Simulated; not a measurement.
BaSn₂

**The experiment.** The Crystallography Open Database holds a measured cell of trigonal BaSn2 (space group P-3m1) at 293 K (2008): a, c = 4.652, 5.546 Å, 34.65 Å³/atom.

Method: PBE, scalar-relativistic; no spin polarisation; PAW, 420 eV, Γ-centred 8×8×6 mesh, 0.05 eV Gaussian smearing; PAW files: the program's generated set soft_2.

```
Ba Sn
1.0
     4.75822    0.00000    0.00000
    -2.37911    4.12074    0.00000
     0.00000    0.00000    5.57122
Ba Sn
1 2
Direct
  0.00000 0.00000 0.50000
  0.66667 0.33333 0.89594
  0.33333 0.66667 0.10406
```

The chain of runs began from a measured cell (COD), expanded in volume.

The cell above was scaled in volume, and shape and atoms were relaxed at each volume within its symmetry. Energies are counted from the cell above.

| V (Å³/atom) | ΔE (meV/atom) | P (GPa) | gap on the mesh (eV) |
| --- | --- | --- | --- |
| 34.96 | 6.0 | 1.41 | metal |
| 35.68 | ? | ? | ? |
| 36.41 | 0.0 | -0.02 | metal |
| 37.14 | 1.5 | -0.64 | metal |
| 37.87 | 5.6 | -1.18 | 0.03 |

Fill in the withheld row.

ΔE (meV/atom): 1.4, P (GPa): 0.65, gap on the mesh (eV): metal.

What do the points give for the equilibrium volume, the bulk modulus and its pressure derivative (third-order Birch–Murnaghan)?

V0 = 36.38 Å³/atom, B0 = 32 GPa, B0′ isn't fixed: the energies give 4.8, and a fit of the pressures differs by over 0.35.

B0·V0 = 32.0 GPa × 36.38 Å³ = 7.27 eV/atom sets the scale: near the minimum ΔE ≈ ½ B0 V0 x², with x = V/V0 − 1, and a pressure of 0.3 GPa squeezes the volume by about 1 %. At the ends of the curve: x = −3.9 % predicts 5.6 meV/atom and the run gives 6.0; x = +4.1 % predicts 6.1 meV/atom and the run gives 5.6. The lopsidedness is anharmonic: atoms resist being pushed together more than being pulled apart.

**Against experiment.** PBE gives 4.758, 5.571 Å and 36.41 Å³/atom, +5.1 % in volume (+1.7 % in length) from the database's cell. The axes miss by +2.3 %, +0.5 %. PBE usually overestimates volumes by a few per cent. The static lattice also lacks zero-point motion and thermal expansion, roughly 1.0 to 2.6 % in volume at 293 K by Grüneisen's rule, γ·3k_BT/(B0·V0) with γ of 1 to 2.5, so its own overestimate is larger than the figure.

Spin–orbit coupling, which matters for such heavy elements, is left out.

Wall time of the runs with 3 atoms in the input, where recorded: PBE fixed-volume relaxation (4 runs), 11 to 15 s each; PBE single point, 28 s. They ran on 2 threads of Arm Neoverse V2. Launch command: `dft run input.yaml --threads 2 --pin off --max-ram 2662MiB --backend cpu --events-out ev --progress --plain --runs-dir out`. The times give a sense of scale, and aren't a controlled comparison. The hosts were shared, so the times are rough. The program was a development build.
